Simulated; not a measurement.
The system is CuO (Tenorite).

```xyz
4
Lattice="2.3447 -1.7134 0.0000 2.3447 1.7134 0.0000 -0.8606 0.0000 5.0594" Properties=species:S:1:pos:R:3 pbc="T T T"
Cu    0.7420   -0.8457    2.5297
Cu    1.1723    0.8457    0.0000
O     1.6421    0.2841    3.8133
O     2.0724   -0.2841    1.2836
```

Base run:

```yaml
Program: an electronic-structure code
Functional: PBEsol
Potentials_or_basis: built-in PAW
Cutoff: "420 eV (not typed: the program's choice for these potentials)"
k_mesh: 10 × 10 × 5
Occupations: fermi-dirac, width 0.05 eV
Spin: no spin polarisation
Hubbard_terms: Cu d U = 2 eV
```

Its results: band gap on the k mesh none (metal or under the smearing width); pressure -1.9 GPa; largest force 0.757 eV/Å.

Task: The run is repeated on the same cell with these changes: hubbard terms from Cu d U = 2 eV to Cu d U = 1 eV. What comes out?

Result: Band gap on the k mesh none (metal or under the smearing width); pressure -2.3 GPa; largest force 0.757 eV/Å.

Caveats: the run has no spin polarisation; U without spin polarisation on a metal has little footing; the PAW data sets come from PBE, with cores solved anew for the run's functional, which leaves a small shift of forces and pressure.

Timing: two timed runs behind this (PBEsol+U band structure; inputs of 4 atoms) took 18 s of wall time each, on 2 threads of Intel Xeon Platinum 8259CL (Skylake/Cascade Lake). Launch command: `dft run input.yaml --threads 2 --pin off --max-ram 5632MiB --backend cpu --events-out ev --progress --plain --runs-dir out`. The hosts were shared with other jobs. The program was a development build.
